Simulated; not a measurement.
A crystal relaxed with r2SCAN+rVV10 has space group P4/nmm:1 (No. 129) and a = 4.170 Å, c = 7.556 Å.

```
atom  site       x       y       z
  Pb    2c  0.0000  0.5000  0.8082
  Br    2c  0.5000  0.0000  0.6504
  Xx    2a  0.5000  0.5000  0.0000
```

The r2SCAN gap is direct at Z: 2.97 eV. The HSE06 gap is direct at Z: 3.50 eV. PBE gives a direct gap of 2.54 eV at Z. Meshes: r2SCAN 6×6×4, HSE06 4×4×2, PBE 6×6×4. r2SCAN's ε∞ is 5.2 along x and y, 4.3 along z.

Q: Which element is Xx?
A. F
B. I
C. H
D. Cl

A: A. Xx is F: PbBrF (P4/nmm) from a database structure. Around Pb lie 4 F at 2.54 Å and 4 Br at 3.18 Å; around Br lie 4 Pb at 3.18 Å and 4 F at 3.37 Å; around F lie 4 Pb at 2.54 Å and 4 Br at 3.37 Å.

No spin polarisation and no zero-point or thermal motion.

Spin-orbit coupling is left out; in compounds of Pb, Bi, Tl or Hg it can lower a gap by up to about 1 eV, split its edges or invert the bands.

The meshes of the hybrids are coarse, so their gaps aren't converged to the digits shown.

Time and hardware: 8 timed runs behind this (inputs of 6 atoms) needed 3.7 s to 2 min of wall time each (median 18 s), on 2 threads of AMD EPYC 7R13 (Zen 3), plus one NVIDIA H100 GPU for 2 of the runs. The hosts were shared, so the times are rough. The program was a development build.
